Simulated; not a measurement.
Input and command of a plane-wave DFT calculation:

```yaml
crystal:
  lattice:
    - [3.6965664928, 0.0, 0.0]
    - [-1.8482832464, 3.2013204895, 0.0]
    - [0.0, 0.0, 10.2135291695]
  atoms:
    - { symbol: Cd, position: [0.3333333333, 0.6666666667, 0.0085020257] }
    - { symbol: Cd, position: [0.6666666667, 0.3333333333, 0.5085020257] }
    - { symbol: H, position: [0.0, 0.0, 0.1828310057] }
    - { symbol: H, position: [0.0, 0.0, 0.6828310057] }
    - { symbol: Cl, position: [0.3333333333, 0.6666666667, 0.3419430009] }
    - { symbol: Cl, position: [0.6666666667, 0.3333333333, 0.8419430009] }
    - { symbol: O, position: [0.0, 0.0, 0.0871339676] }
    - { symbol: O, position: [0.0, 0.0, 0.5871339676] }
basis:
  ecutwfc: 420
kpoints:
  mp_grid: { grid: [6, 6, 2] }
hamiltonian:
  xc: pbe
  dispersion: d3bj
scf:
  occupations: { method: gaussian, width: 0.02 }
output:
  forces: true
  stress: true
  eigenvalues: true
relax:
  adjacent_minimum: "off"
  f_tol: 0.02
  max_steps: 70
  cell: { stress_tol: 0.1 }
```

```bash
dft run input.yaml --threads 2 --pin off --max-ram 5120MiB --backend cpu --events-out ev --progress --plain --runs-dir out
```

Processor: Intel(R) Xeon(R) 6975P-C (Granite Rapids), 2 threads, on a host shared with other jobs.

Task: How long does it run, and how much memory does it take?

Result: About 3.3 s on 2 threads of Intel(R) Xeon(R) 6975P-C (Granite Rapids) (shared host), peak memory 0.44 GiB. It solves 42 bands at 14 k points (the mesh reduced by the symmetry that the task leaves, which can be less than the crystal's) with about 2363 plane waves (on the last cell), in 11 SCF iterations over 2 ionic steps.
